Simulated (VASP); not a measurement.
# BaZrO3 (Pm-3m) in VASP: settings compared

The runs below take BaZrO3 through relaxation of cell and atoms, with LDA, RPBE.

Program: VASP 6.6.1. These are calculated values, not measurements. Logs are shortened: lines on timing, memory, paths and dates and some standing lists are left out, and cuts for length are marked.

**1. The crystal as given**

The structure is cubic, space group Pm-3m (No. 221). Conventional cell: a = 4.158 Å, b = 4.158 Å, c = 4.158 Å, α = 90.00°, β = 90.00°, γ = 90.00°. Ba (site symmetry m-3m) has 12 O at 2.94 Å as nearest neighbours. Zr (site symmetry m-3m) has 6 O at 2.08 Å as nearest neighbours. O (site symmetry 4/mmm) is surrounded by 2 Zr at 2.08 Å.

**2. Relaxation of cell and atoms, LDA**

INCAR

```
SYSTEM = BaZrO3
PREC = Accurate ; ENCUT = 600
EDIFF = 1E-7 ; ISMEAR = 0
SIGMA = 0.03 ; LREAL = .FALSE.
LASPH = .TRUE. ; NELM = 80
ALGO = Normal ; ISIF = 3
LWAVE = .FALSE. ; LCHARG = .FALSE.
GGA = CA ; IBRION = 2
NSW = 90 ; EDIFFG = -0.005
KPAR = 2
```

KPOINTS

```
regular mesh
0
G
  6 6 6
  0 0 0
```

POSCAR

```
BaZrO3                                  
1.0
    4.1579271846      0.0000000000      0.0000000000
   -0.0000000000      4.1579271846      0.0000000000
    0.0000000000     -0.0000000000      4.1579271846
  Ba              Zr              O             
     1     1     3
Direct
     0.0000000000000000    0.0000000000000000    0.0000000000000000
     0.5000000000000000    0.5000000000000000    0.5000000000000000
     0.0000000000000000    0.5000000000000000    0.5000000000000000
     0.5000000000000000    0.0000000000000000    0.5000000000000000
     0.5000000000000000    0.5000000000000000    0.0000000000000000
```

Potentials or basis: VASP PAW LDA potentials, release 64 (Ba_sv, Zr_sv, O).

Run with:

```
cat potpaw_LDA.64/Ba_sv/POTCAR potpaw_LDA.64/Zr_sv/POTCAR potpaw_LDA.64/O/POTCAR > POTCAR
mpirun -np 2 vasp_std > vasp.out
```

OUTCAR:

```text
SYSTEM = BaZrO3
   PREC = Accurate
   ENCUT = 600
   EDIFF = 1E-7
   ISMEAR = 0
   LREAL = .FALSE.
   LASPH = .TRUE.
   NELM = 80
   ISIF = 3
   GGA = CA
   IBRION = 2
   NSW = 90
   EDIFFG = -0.005

 ion  position               nearest neighbor table
   1  0.000  0.000  0.000-   3 2.94   4 2.94   5 2.94   3 2.94   4 2.94   3 2.94   5 2.94   3 2.94
                             4 2.94   5 2.94   4 2.94   5 2.94   2 3.60   2 3.60   2 3.60   2 3.60
   2  0.500  0.500  0.500-   3 2.08   4 2.08   5 2.08   5 2.08   4 2.08   3 2.08   1 3.60   1 3.60
                             1 3.60   1 3.60   1 3.60   1 3.60   1 3.60   1 3.60
   3  0.000  0.500  0.500-   2 2.08   2 2.08   1 2.94   1 2.94   1 2.94   1 2.94
   4  0.500  0.000  0.500-   2 2.08   2 2.08   1 2.94   1 2.94   1 2.94   1 2.94
   5  0.500  0.500  0.000-   2 2.08   2 2.08   1 2.94   1 2.94   1 2.94   1 2.94

  LATTYP: Found a simple cubic cell.
 ALAT       =     4.1579271846

  Lattice vectors:

 A1 = (   4.1579271846,   0.0000000000,   0.0000000000)
 A2 = (   0.0000000000,   4.1579271846,   0.0000000000)
 A3 = (   0.0000000000,   0.0000000000,   4.1579271846)

Analysis of symmetry for initial positions (statically):
=====================================================================
 Subroutine PRICEL returns:
 Original cell was already a primitive cell.

 Routine SETGRP: Setting up the symmetry group for a
 simple cubic supercell.

 Subroutine GETGRP returns: Found 48 space group operations
 (whereof 48 operations were pure point group operations)
 out of a pool of 48 trial point group operations.

The static configuration has the point symmetry O_h .

Analysis of symmetry for dynamics (positions and initial velocities):
=====================================================================
 Subroutine PRICEL returns:
 Original cell was already a primitive cell.

 Routine SETGRP: Setting up the symmetry group for a
 simple cubic supercell.

 Subroutine GETGRP returns: Found 48 space group operations
 (whereof 48 operations were pure point group operations)
 out of a pool of 48 trial point group operations.

The dynamic configuration has the point symmetry O_h .

 Subroutine INISYM returns: Found 48 space group operations
 (whereof 48 operations are pure point group operations),
 and found     1 'primitive' translations

----------------------------------------------------------------------------------------

                                     Primitive cell

  volume of cell :      71.8837

  direct lattice vectors                    reciprocal lattice vectors
     4.157927185  0.000000000  0.000000000     0.240504452  0.000000000  0.000000000
     0.000000000  4.157927185  0.000000000     0.000000000  0.240504452  0.000000000
     0.000000000  0.000000000  4.157927185     0.000000000  0.000000000  0.240504452

  length of vectors
     4.157927185  4.157927185  4.157927185     0.240504452  0.240504452  0.240504452

  position of ions in fractional coordinates (direct lattice)
     0.000000000  0.000000000  0.000000000
     0.500000000  0.500000000  0.500000000
     0.000000000  0.500000000  0.500000000
     0.500000000  0.000000000  0.500000000
     0.500000000  0.500000000  0.000000000

  ion indices of the primitive-cell ions
   primitive index   ion index
                 1           1
                 2           2
                 3           3
                 4           4
                 5           5

----------------------------------------------------------------------------------------

 KPOINTS: regular mesh

Automatic generation of k-mesh.
 Grid dimensions read from file:
 generate k-points for:    6    6    6

 Generating k-lattice:

  Cartesian coordinates                     Fractional coordinates (reciprocal lattice)
     0.040084075  0.000000000  0.000000000     0.166666667  0.000000000  0.000000000
     0.000000000  0.040084075  0.000000000     0.000000000  0.166666667  0.000000000
     0.000000000  0.000000000  0.040084075     0.000000000  0.000000000  0.166666667

  Length of vectors
     0.040084075  0.040084075  0.040084075

  Shift w.r.t. Gamma in fractional coordinates (k-lattice)
     0.000000000  0.000000000  0.000000000

 Subroutine IBZKPT returns following result:
 ===========================================

 Found     20 irreducible k-points:

 Following reciprocal coordinates:
            Coordinates               Weight
  0.000000  0.000000  0.000000      1.000000
  0.166667  0.000000  0.000000      6.000000
  0.333333  0.000000  0.000000      6.000000
  0.500000  0.000000  0.000000      3.000000
  0.166667  0.166667  0.000000     12.000000
  0.333333  0.166667  0.000000     24.000000
[... 12 lines left out ...]
  0.500000  0.500000  0.333333      6.000000
  0.500000  0.500000  0.500000      1.000000
   k-points           NKPTS =     20   k-points in BZ     NKDIM =     20   number of bands    NBANDS=     24
   number of dos      NEDOS =    301   number of ions     NIONS =      5
   total plane-waves  NPLWV =  46656
   dimension x,y,z NGX =    36 NGY =   36 NGZ =   36
   dimension x,y,z NGXF=    72 NGYF=   72 NGZF=   72
   ions per type =               1   1   3
   NGX,Y,Z   is equivalent  to a cutoff of  14.39, 14.39, 14.39 a.u.
   NGXF,Y,Z  is equivalent  to a cutoff of  28.79, 28.79, 28.79 a.u.
 SYSTEM =  BaZrO3
   PREC   = accura    normal or accurate (medium, high low for compatibility)
   ISTART =      0    job   : 0-new  1-cont  2-samecut
   ICHARG =      2    charge: 1-file 2-atom 10-const
   ISPIN  =      1    spin polarized calculation?
   LNONCOLLINEAR =      F non collinear calculations
   LSORBIT =      F    spin-orbit coupling
   LASPH  =      T    aspherical Exc in radial PAW
   ENCUT  =  600.0 eV  44.10 Ry    6.64 a.u.   8.30  8.30  8.30*2*pi/ulx,y,z
   NELM   =     80;   NELMIN=  2; NELMDL= -5     # of ELM steps
   EDIFF  = 0.1E-06   stopping-criterion for ELM
   LREAL  =      F    real-space projection
   EDIFFG = -.5E-02   stopping-criterion for IOM
   NSW    =     90    number of steps for IOM
   IBRION =      2    ionic relax: 0-MD 1-quasi-New 2-CG
   NFREE  =      1    steps in history (QN), initial steepest desc. (CG)
   ISIF   =      3    stress and relaxation
   ISYM   =      2    0-nonsym 1-usesym 2-fastsym
   POTIM  = 0.5000    time-step for ionic-motion
   TEBEG  =    0.0;   TEEND  =   0.0 temperature during run
   PSTRESS=    0.0 pullay stress
   NELECT =      40.0000    total number of electrons
   NUPDOWN=      -1.0000    fix difference up-down
   EMIN   =  10.00;   EMAX   =-10.00  energy-range for DOS
   EFERMI =   0.00;   METHOD = LEGACY
   ISMEAR =     0;   SIGMA  =   0.03  broadening in eV -4-tet -1-fermi 0-gaus
   EFERMI_NEDOS =   21; number of points for ismear=-14 and -15
   IALGO  =     38    algorithm
   IMIX   =      4    mixing-type and parameters
     AMIX     =   0.40;   BMIX     =  1.00
     AMIX_MAG =   1.60;   BMIX_MAG =  1.00
  volume/ion in A,a.u.               =      14.38        97.02
  Fermi-wavevector in a.u.,A,eV,Ry     =   1.346536  2.544584 24.669526  1.813159
  Thomas-Fermi vector in A             =   2.474360
   LORBIT       =      0    0 simple, 1 ext, 2 COOP (PROOUT), +10 PAW based schemes
   GGA     = CA    functional components
   LHFCALC =     F    Hartree Fock is set to
   AEXX    =    0.0000 exact exchange contribution
   IVDW    =     0    specifies the selected vdW correction
   LEPSILON=     F    determine dielectric tensor
   LRPA    =     F    only Hartree local field effects (RPA)
 conjugate gradient relaxation of ions
 non-spin polarized calculation
 Gauss-broadening in eV      SIGMA  =   0.03
  energy-cutoff  :      600.00
  volume of cell :       71.88
 maximum number of plane-waves:      2440
 NGX is ok and might be reduce to    36
   NGX = 17   NGY = 17   NGZ = 17

 number of electron      39.9999994 magnetization

 Free energy of the ion-electron system (eV)
  ---------------------------------------------------
  ext. energy  EPLUGINS =         0.00000000
  ---------------------------------------------------
  free energy    TOTEN  =       -45.74841104 eV

  energy without entropy =      -45.74841104  energy(sigma->0) =      -45.74841104

 E-fermi :   3.8723     XC(G=0): -11.3563

 val. band max:        3.6447333236   @ k =   0.5000   0.5000   0.5000
 cond. band min:       6.7633759979   @ k =   0.0000   0.0000   0.0000
 fundamental gap:      3.1186426742
 Fermi energy:         3.8723216683

 k-point     1 :       0.0000    0.0000    0.0000
  band No.  band energies     occupation
      1     -42.8683      2.00000
      2     -21.4188      2.00000
      3     -21.2417      2.00000
      4     -21.2417      2.00000
      5     -21.2417      2.00000
      6     -12.4524      2.00000
[... 16 lines left out ...]
     23       6.7634      0.00000
     24       8.1886      0.00000

 k-point     2 :       0.1667    0.0000    0.0000
  band No.  band energies     occupation
      1     -42.8674      2.00000
      2     -21.4992      2.00000
      3     -21.2396      2.00000
      4     -21.2396      2.00000
      5     -21.2145      2.00000
      6     -12.4707      2.00000
[... 16 lines left out ...]
     23       7.4110      0.00000
     24       8.6491      0.00000

 k-point     3 :       0.3333    0.0000    0.0000
  band No.  band energies     occupation
      1     -42.8654      2.00000
      2     -21.6400      2.00000
      3     -21.2354      2.00000
      4     -21.2354      2.00000
      5     -21.1736      2.00000
      6     -12.6035      2.00000
[... 16 lines left out ...]
     23       8.7072      0.00000
     24       9.5769      0.00000
[... 406 lines left out ...]
 k-point    19 :       0.5000    0.5000    0.3333
  band No.  band energies     occupation
      1     -42.8576      2.00000
      2     -21.5040      2.00000
      3     -21.5040      2.00000
      4     -21.4353      2.00000
      5     -21.2770      2.00000
      6     -11.4367      2.00000
[... 16 lines left out ...]
     23       9.8155      0.00000
     24      10.7133      0.00000

 k-point    20 :       0.5000    0.5000    0.5000
  band No.  band energies     occupation
      1     -42.8566      2.00000
      2     -21.5010      2.00000
      3     -21.5010      2.00000
      4     -21.5010      2.00000
      5     -21.2663      2.00000
      6     -11.1170      2.00000
[... 16 lines left out ...]
     23       9.6500      0.00000
     24      10.8238      0.00000

------------------------ aborting loop because EDIFF is reached ----------------------------------------

  FORCE on cell =-STRESS in cart. coord.  units (eV):
  Direction    XX          YY          ZZ          XY          YZ          ZX
  --------------------------------------------------------------------------------------
  -------------------------------------------------------------------------------------
  Total       -0.0050647     -0.0050647     -0.0050647      0.0000000     -0.0000000      0.0000000
  in kB       -0.1128848     -0.1128848     -0.1128848      0.0000000     -0.0000000      0.0000000
  external PRESSURE =      -0.1128848 kB  Pullay stress =       0.0000000 kB

 VOLUME and BASIS-vectors are now :
 -----------------------------------------------------------------------------
  energy-cutoff  :      600.00
  volume of cell :       71.88
      direct lattice vectors                 reciprocal lattice vectors
     4.157927185  0.000000000  0.000000000     0.240504452  0.000000000  0.000000000
     0.000000000  4.157927185  0.000000000     0.000000000  0.240504452  0.000000000
     0.000000000  0.000000000  4.157927185     0.000000000  0.000000000  0.240504452

 POSITION                                       TOTAL-FORCE (eV/Angst)
 -----------------------------------------------------------------------------------
      0.00000      0.00000      0.00000         0.000000      0.000000      0.000000
      2.07896      2.07896      2.07896         0.000000      0.000000      0.000000
      0.00000      2.07896      2.07896         0.000000      0.000000      0.000000
      2.07896      0.00000      2.07896         0.000000      0.000000      0.000000
      2.07896      2.07896      0.00000         0.000000      0.000000      0.000000
 -----------------------------------------------------------------------------------
    total drift:                                0.000000      0.000000      0.000000

  FREE ENERGIE OF THE ION-ELECTRON SYSTEM (eV)
  ---------------------------------------------------
  free  energy   TOTEN  =       -45.7484110364 eV

  energy  without entropy=      -45.7484110364  energy(sigma->0) =      -45.74841104

 reached required accuracy - stopping structural energy minimisation
```

Run time: 16 s. Hardware: 2 MPI ranks of AMD EPYC 9R45 (Zen 5), shared host; peak memory 0.17 GiB.

What came out:

| Quantity | Value |
| --- | --- |
| Free energy | -45.7484 eV |
| Pressure after relaxing | 0.0 GPa |
| Band gap on the k mesh | 3.12 eV, indirect (least direct gap 3.31 eV) |

Final structure:
```cif
data_structure
_symmetry_space_group_name_H-M 'P 1'
_symmetry_Int_Tables_number 1
_cell_length_a 4.1579
_cell_length_b 4.1579
_cell_length_c 4.1579
_cell_angle_alpha 90.000
_cell_angle_beta 90.000
_cell_angle_gamma 90.000
_cell_volume 71.88
loop_
_atom_site_label
_atom_site_type_symbol
_atom_site_fract_x
_atom_site_fract_y
_atom_site_fract_z
_atom_site_occupancy
Ba1 Ba 0.00000 0.00000 0.00000 1
Zr1 Zr 0.50000 0.50000 0.50000 1
O1 O 0.00000 0.50000 0.50000 1
O2 O 0.50000 0.00000 0.50000 1
O3 O 0.50000 0.50000 0.00000 1
```

Caveat: the relaxation stopped at its first step, so nothing moved; spin-orbit coupling is left out, which moves the levels of the heavy elements. As with any semilocal functional, this LDA gap is likely too small.

**3. Relaxation of cell and atoms, RPBE**

This run uses another cell than the first one, of 14.73 Å³/atom, 1.024 times its volume.

INCAR

```
SYSTEM = BaZrO3
PREC = Accurate
ENCUT = 600
EDIFF = 1E-6
ISMEAR = 0
SIGMA = 0.03
LREAL = .False.
LASPH = .True.
NELM = 80
ALGO = Normal
ISIF = 3
LWAVE = .False.
LCHARG = .False.
GGA = RP
IBRION = 2
NSW = 90
EDIFFG = -0.01
```

KPOINTS

```
Automatic mesh
0
Gamma
  6 6 6
  0 0 0
```

POSCAR

```
BaZrO3
1.0
    4.1913400000      0.0000000000      0.0000000000
    0.0000000000      4.1913400000      0.0000000000
    0.0000000000      0.0000000000      4.1913400000
Ba Zr O
1 1 3
Direct
    0.0000000000      0.0000000000      0.0000000000
    0.5000000000      0.5000000000      0.5000000000
    0.0000000000      0.5000000000      0.5000000000
    0.5000000000      0.0000000000      0.5000000000
    0.5000000000      0.5000000000      0.0000000000
```

Potentials or basis: VASP PAW PBE potentials, release 64 (Ba_sv, Zr_sv, O).

Run with:

```
cat potpaw_PBE.64/Ba_sv/POTCAR potpaw_PBE.64/Zr_sv/POTCAR potpaw_PBE.64/O/POTCAR > POTCAR
mpirun -np 1 vasp_std > vasp.out
```

It took 60 s on 1 thread of Intel Xeon 6975P-C (Granite Rapids), shared host; peak memory 0.24 GiB.

It converged, with:

| Property | Result |
| --- | --- |
| Free energy | -39.7351 eV |
| Relaxed volume | 15.56 Å³/atom |
| Relaxed cell | a = 4.269 Å, b = 4.269 Å, c = 4.269 Å, α = 90.00°, β = 90.00°, γ = 90.00° |
| Space group after relaxing (to 0.05 Å) | Pm-3m (No. 221) |
| Energy gained by relaxing | 20.8 meV/atom |
| Ionic steps | 3 |
| Pressure after relaxing | 0.0 GPa |
| Band gap on the k mesh | 3.11 eV, indirect (least direct gap 3.39 eV) |

Step by step:
| step | energy change (eV) | largest force (eV/Å) | pressure (GPa) | volume (Å³) |
| --- | --- | --- | --- | --- |
| 1 | 0.0000 | 0.0000 | 8.49 | 73.63 |
| 2 | -0.0026 | 0.0000 | -6.85 | 82.27 |
| 3 | -0.1041 | 0.0000 | -0.04 | 77.80 |

Final structure:
```
Ba Zr O
1.0
     4.26894    0.00000    0.00000
     0.00000    4.26894    0.00000
     0.00000    0.00000    4.26894
Ba Zr O
1 1 3
Direct
  0.00000 0.00000 0.00000
  0.50000 0.50000 0.50000
  0.00000 0.50000 0.50000
  0.50000 0.00000 0.50000
  0.50000 0.50000 0.00000
```

Levels at points of the mesh, in eV from the valence-band top:
| k point | band 17 | band 18 | band 19 | band 20 | band 21 | band 22 | band 23 | band 24 |
| --- | --- | --- | --- | --- | --- | --- | --- | --- |
| (0.00, 0.00, 0.00) | -0.90 | -0.28 | -0.28 | -0.28 | 3.11 | 3.11 | 3.11 | 4.69 |
| (0.50, 0.00, 0.00) | -1.64 | -1.51 | -0.52 | -0.52 | 3.50 | 5.37 | 5.37 | 6.31 |
| (0.50, 0.50, 0.00) | -0.92 | -0.92 | -0.91 | -0.07 | 5.35 | 5.35 | 6.15 | 6.19 |
| (0.50, 0.50, 0.50) | -2.49 | 0.00 | 0.00 | 0.00 | 5.82 | 5.82 | 5.82 | 6.54 |

Caveat: the PAW data sets were made with another functional, which shifts forces and pressure a little; spin-orbit coupling is left out, which moves the levels of the heavy elements.

**4. Relaxation of cell and atoms, RPBE**

This run uses another cell than the first one, of 15.56 Å³/atom, 1.082 times its volume.

INCAR, as its differences from that of step 3:

```diff
@@ -3,3 +3,3 @@
 ENCUT = 600
-EDIFF = 1E-6
+EDIFF = 1E-7
 ISMEAR = 0
@@ -16,2 +16,2 @@
 NSW = 90
-EDIFFG = -0.01
+EDIFFG = -0.005
```

KPOINTS is that of step 3.

POSCAR

```
BaZrO3                                  
1.0
    4.2689383983     -0.0000000000     -0.0000000000
    0.0000000000      4.2689383983     -0.0000000000
    0.0000000000     -0.0000000000      4.2689383983
  Ba              Zr              O             
     1     1     3
Direct
     0.0000000000000000    0.0000000000000000    0.0000000000000000
     0.5000000000000000    0.5000000000000000    0.5000000000000000
     0.0000000000000000    0.5000000000000000    0.5000000000000000
     0.5000000000000000    0.0000000000000000    0.5000000000000000
     0.5000000000000000    0.5000000000000000    0.0000000000000000
```

Run with:

```
cat potpaw_PBE.64/Ba_sv/POTCAR potpaw_PBE.64/Zr_sv/POTCAR potpaw_PBE.64/O/POTCAR > POTCAR
mpirun -np 1 vasp_std > vasp.out
```

Run time: 50 s. Hardware: 1 thread of Intel Xeon 6975P-C (Granite Rapids), shared host; peak memory 0.24 GiB.

The run converged. Its results:

- Free energy: -39.7431 eV
- Relaxed volume: 15.55 Å³/atom
- Relaxed cell: a = 4.268 Å, b = 4.268 Å, c = 4.268 Å, α = 90.00°, β = 90.00°, γ = 90.00°
- Space group after relaxing (to 0.05 Å): Pm-3m (No. 221)
- Energy gained by relaxing: 0.0 meV/atom
- Ionic steps: 3
- Pressure after relaxing: 0.0 GPa
- Band gap on the k mesh: 3.11 eV, indirect (least direct gap 3.39 eV)

Final structure:
```yaml
crystal:
  lattice:
    - [4.26772, 0.00000, 0.00000]
    - [0.00000, 4.26772, 0.00000]
    - [0.00000, 0.00000, 4.26772]
  atoms:
    - { symbol: Ba, position: [0.00000, 0.00000, 0.00000] }
    - { symbol: Zr, position: [0.50000, 0.50000, 0.50000] }
    - { symbol: O, position: [0.00000, 0.50000, 0.50000] }
    - { symbol: O, position: [0.50000, 0.00000, 0.50000] }
    - { symbol: O, position: [0.50000, 0.50000, 0.00000] }
```

Levels at points of the mesh, in eV from the valence-band top:
| k point | band 17 | band 18 | band 19 | band 20 | band 21 | band 22 | band 23 | band 24 |
| --- | --- | --- | --- | --- | --- | --- | --- | --- |
| (0.00, 0.00, 0.00) | -0.90 | -0.28 | -0.28 | -0.28 | 3.11 | 3.11 | 3.11 | 4.69 |
| (0.50, 0.00, 0.00) | -1.64 | -1.52 | -0.52 | -0.52 | 3.50 | 5.37 | 5.37 | 6.31 |
| (0.50, 0.50, 0.00) | -0.92 | -0.92 | -0.90 | -0.07 | 5.35 | 5.35 | 6.16 | 6.20 |
| (0.50, 0.50, 0.50) | -2.49 | 0.00 | 0.00 | 0.00 | 5.82 | 5.82 | 5.82 | 6.54 |

Caveat: the PAW data sets were made with another functional, which shifts forces and pressure a little; spin-orbit coupling is left out, which moves the levels of the heavy elements.
